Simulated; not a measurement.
## Varying the input for CaMn2Ge2

All trials start from this input:

```yaml
crystal:
  lattice:
    - [-2.085, 2.085, 5.44]
    - [2.085, -2.085, 5.44]
    - [2.085, 2.085, -5.44]
  atoms:
    - { symbol: Ca, position: [0.0, 0.0, 0.0] }
    - { symbol: Mn, position: [0.75, 0.25, 0.5], spin: 4.0 }
    - { symbol: Mn, position: [0.25, 0.75, 0.5], spin: 4.0 }
    - { symbol: Ge, position: [0.381, 0.381, 0.0] }
    - { symbol: Ge, position: [0.619, 0.619, 0.0] }
basis:
  ecutwfc: 420
kpoints:
  mp_grid: { grid: [6, 6, 6] }
hamiltonian:
  xc: pbe
scf:
  occupations: { method: gaussian, width: 0.1 }
  lower_state_search: "off"
output:
  forces: true
  stress: true
  eigenvalues: true
  populations: true
magnetization:
  spin_polarized: true
```

Command:

```bash
dft run input.yaml --threads 1 --pin off --max-ram 1331MiB --backend cpu --events-out ev --progress --plain --runs-dir out
```

The run converges in 15 SCF iterations on 30 irreducible k-points: pressure -6.04 GPa, largest force 0.865 eV/Å, no gap, cell moment 4.90 μB.

These settings were drawn at random to show what each does; none of the numbers is a converged property of the crystal. Each trial's input is given as a difference from the reference's; energies are extrapolated to zero smearing where there is one, and pressure is positive in compression.

Trial 1:

```diff
 crystal:
   atoms:
-    - { symbol: Mn, position: [0.75, 0.25, 0.5], spin: 4.0 }
-    - { symbol: Mn, position: [0.25, 0.75, 0.5], spin: 4.0 }
-    - { symbol: Ge, position: [0.381, 0.381, 0.0] }
-    - { symbol: Ge, position: [0.619, 0.619, 0.0] }
+    - { symbol: Mn, position: [0.75, 0.25, 0.5], spin: 2.81 }
+    - { symbol: Mn, position: [0.25, 0.75, 0.5], spin: 2.81 }
+    - { symbol: Ge, position: [0.381, 0.381, 0.0], spin: -0.12 }
+    - { symbol: Ge, position: [0.619, 0.619, 0.0], spin: -0.12 }
 basis:
+  ecutrho_ratio: 4
 kpoints:
-  mp_grid: { grid: [6, 6, 6] }
+  mp_grid: { grid: [2, 2, 2], shift: [0.5, 0.5, 0] }
 scf:
+  max_iter: 80
+  convergence: { dr2_threshold: "1e-9 eV" }
```

What happens?

The run converges in 13 SCF iterations on 3 irreducible k-points: energy 30.2 meV per atom below the reference, pressure -4.02 GPa, largest force 0.514 eV/Å, no gap, cell moment 5.50 μB. It warns that the SCF threshold is loose for the stress; that the mesh lowers the symmetry.

Trial 2:

```diff
 crystal:
   atoms:
-    - { symbol: Mn, position: [0.75, 0.25, 0.5], spin: 4.0 }
-    - { symbol: Mn, position: [0.25, 0.75, 0.5], spin: 4.0 }
-    - { symbol: Ge, position: [0.381, 0.381, 0.0] }
-    - { symbol: Ge, position: [0.619, 0.619, 0.0] }
+    - { symbol: Mn, position: [0.75, 0.25, 0.5], spin: 2.81 }
+    - { symbol: Mn, position: [0.25, 0.75, 0.5], spin: 2.81 }
+    - { symbol: Ge, position: [0.381, 0.381, 0.0], spin: -0.12 }
+    - { symbol: Ge, position: [0.619, 0.619, 0.0], spin: -0.12 }
 kpoints:
-  mp_grid: { grid: [6, 6, 6] }
+  mp_grid: { grid: [2, 2, 2], shift: [0.5, 0.5, 0.5] }
 scf:
+  convergence: { dr2_threshold: "1e-11 eV" }
```

How does this run end?

The run converges in 20 SCF iterations on 3 irreducible k-points: energy 21.5 meV per atom above the reference, pressure 0.15 GPa, largest force 0.585 eV/Å, no gap, cell moment 7.00 μB.

Trial 3:

```diff
 crystal:
   atoms:
-    - { symbol: Mn, position: [0.75, 0.25, 0.5], spin: 4.0 }
-    - { symbol: Mn, position: [0.25, 0.75, 0.5], spin: 4.0 }
-    - { symbol: Ge, position: [0.381, 0.381, 0.0] }
-    - { symbol: Ge, position: [0.619, 0.619, 0.0] }
+    - { symbol: Mn, position: [0.75, 0.25, 0.5], spin: 2.81 }
+    - { symbol: Mn, position: [0.25, 0.75, 0.5], spin: 2.81 }
+    - { symbol: Ge, position: [0.381, 0.381, 0.0], spin: -0.12 }
+    - { symbol: Ge, position: [0.619, 0.619, 0.0], spin: -0.12 }
 basis:
-  ecutwfc: 420
+  ecutwfc: 40
+  ecutrho_ratio: 8
 hamiltonian:
+  dispersion: d3bjatm
 scf:
-  occupations: { method: gaussian, width: 0.1 }
+  occupations: { method: tetrahedron }
+  max_iter: 5
```

How does this run end?

It warns that the cutoff lies under the recommended one, 420 eV for these potentials; that forces and stress under tetrahedra may miss the energy's slope. The run stops unconverged after 5 SCF iterations:

```text
Error: did not converge after 5 iterations: onsite_residual = 1.52e1 (threshold 1.00e-7), under the density mixer `msr1`, which `scf.mixing.algorithm: auto` chose by the deck's other keys (type `scf.mixing.algorithm: msr1` to keep it); raise `scf.max_iter`, which need not help a stalled SCF …
```

Next try, with these keys changed back:

```diff
 scf:
-  max_iter: 5
+  max_iter: 73
```

The run converges in 16 SCF iterations on 30 irreducible k-points: pressure -3574 GPa (unreliable at so low a cutoff), largest force 61.293 eV/Å (unreliable too), no gap, cell moment 0.00 μB. It warns that the printed bands weren't solved further after the SCF; that the cutoff lies under the recommended one, 420 eV for these potentials; that the starting moments were lost; that the state wasn't tested for a lower one; that forces and stress under tetrahedra may miss the energy's slope.

Trial 4:

```diff
 crystal:
   atoms:
-    - { symbol: Mn, position: [0.75, 0.25, 0.5], spin: 4.0 }
-    - { symbol: Mn, position: [0.25, 0.75, 0.5], spin: 4.0 }
-    - { symbol: Ge, position: [0.381, 0.381, 0.0] }
-    - { symbol: Ge, position: [0.619, 0.619, 0.0] }
+    - { symbol: Mn, position: [0.75, 0.25, 0.5], spin: 2.81 }
+    - { symbol: Mn, position: [0.25, 0.75, 0.5], spin: 2.81 }
+    - { symbol: Ge, position: [0.381, 0.381, 0.0], spin: -0.12 }
+    - { symbol: Ge, position: [0.619, 0.619, 0.0], spin: -0.12 }
-basis:
-  ecutwfc: 420
+basis: {}
 kpoints:
-  mp_grid: { grid: [6, 6, 6] }
+  mp_grid: { kspacing: 1.1 }
 hamiltonian:
+  pseudopotentials: { kind: nc }
```

What happens?

The run converges in 15 SCF iterations on 4 irreducible k-points: at 1306 eV, the cutoff that these potentials take when none is typed, pressure -3.20 GPa, largest force 1.049 eV/Å, no gap, cell moment 5.97 μB.

Trial 5 (one atom moved):

```diff
 crystal:
   atoms:
-    - { symbol: Mn, position: [0.75, 0.25, 0.5], spin: 4.0 }
-    - { symbol: Mn, position: [0.25, 0.75, 0.5], spin: 4.0 }
-    - { symbol: Ge, position: [0.381, 0.381, 0.0] }
-    - { symbol: Ge, position: [0.619, 0.619, 0.0] }
+    - { symbol: Mn, position: [0.75, 0.25, 0.5], spin: 2.81 }
+    - { symbol: Mn, position: [0.25, 0.75, 0.5], spin: 2.81 }
+    - { symbol: Ge, position: [0.4289616307, 0.381, 0.0479616307], spin: -0.12 }
+    - { symbol: Ge, position: [0.619, 0.619, 0.0], spin: -0.12 }
 basis:
-  ecutwfc: 420
+  ecutwfc: "19 Ry"
 kpoints:
-  mp_grid: { grid: [6, 6, 6] }
+  mp_grid: { grid: [1, 1, 1] }
 scf:
-  occupations: { method: gaussian, width: 0.1 }
+  occupations: { method: tetrahedron }
+  convergence: { dr2_threshold: "1e-12 eV" }
```

How does this run end?

The run converges in 23 SCF iterations on 1 irreducible k-point: energy 1.45 eV per atom above the reference, pressure 0.29 GPa, largest force 4.485 eV/Å, gap on the sampled k-points 0.46 eV (the reference is a metal, so it comes from the sampling or the changed settings), cell moment 6.00 μB. It warns that the cutoff lies under the recommended one, 420 eV for these potentials; that the tetrahedra were set aside for another filling of the bands.

Run times: 7 timed runs behind this (inputs of 5 atoms; 1 unconverged or failed) lasted 4 to 49 s of wall time each (median 7.7 s), on one thread (processor not recorded). Of these: PBE+D3(BJ)+ATM single point, 7 s; PBE single point (5 runs), 4.8 to 49 s each. The times give a sense of scale, and aren't a controlled comparison. The program was a development build.
